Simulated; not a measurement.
Runs of the program on SrCo2P2. Symmetry: I4/mmm, No. 139, tetragonal system. The conventional cell has a = 3.794 Å, b = 3.794 Å, c = 11.610 Å, α = 90.00°, β = 90.00°, γ = 90.00°. Around Sr (site symmetry 4/mmm) lie 8 P at 3.18 Å and 8 Co at 3.47 Å. Co (site symmetry -4m2) has 4 P at 2.24 Å as nearest neighbours. P (site symmetry 4mm) has 4 Co at 2.24 Å as nearest neighbours.

| task | spin | cell | k mesh | smearing | points for each segment of the path | gap on the mesh (eV) | pressure (GPa) | moment (μB) | largest force (eV/Å) |
| --- | --- | --- | --- | --- | --- | --- | --- | --- | --- |
| band structure | collinear, ferromagnetic start | as given | 10 × 10 × 10 | fermi-dirac 0.05 eV | 14 | none | -2.2 | (a) | (b) |
| single point | collinear, ferromagnetic start | as given | 10 × 10 × 10 | gaussian 0.011 eV | - | none | -2.2 | 0.65 | 0.63 |
| band structure | non-collinear, ferromagnetic start, SOC | as given | 7 × 7 × 7 | fermi-dirac 0.05 eV | 14 | none | -2.2 | 0.70 | 0.57 |
| relaxation of cell and atoms | collinear, ferromagnetic start | relaxed | 10 × 10 × 10 | fermi-dirac 0.05 eV | - | - | 0.0 | 0.77 | - |

Alike in all rows: level PBE; potentials or basis built-in PAW; cutoff (eV) 420.

Q: Estimate the missing entries.

A: (a) 0.68; (b) 0.61.

Caveats: the thresholds are loose for stress (some runs); the plane-wave basis is chosen anew once the cell has moved, so the energies of steps on either side of that aren't comparable (some runs).

A k mesh can miss the band edges, and rows without SOC leave out spin-orbit coupling on Sr.

A gap of «none» marks a metal or a gap under the smearing width.

Wall-clock times with 5 atoms in the input: PBE single point, 21 s; PBE band structure, 27 s; PBE cell relaxation, 68 s; PBE band structure with spin-orbit coupling, 2.7 min. They ran on 2 threads of AMD EPYC 7R13 (Zen 3). Launch command: `dft run input.yaml --threads 2 --pin off --max-ram 5632MiB --backend cpu --events-out ev --progress --plain --runs-dir out`. Each time covers all that its run computed. The hosts were shared with other jobs. The program was a development build.
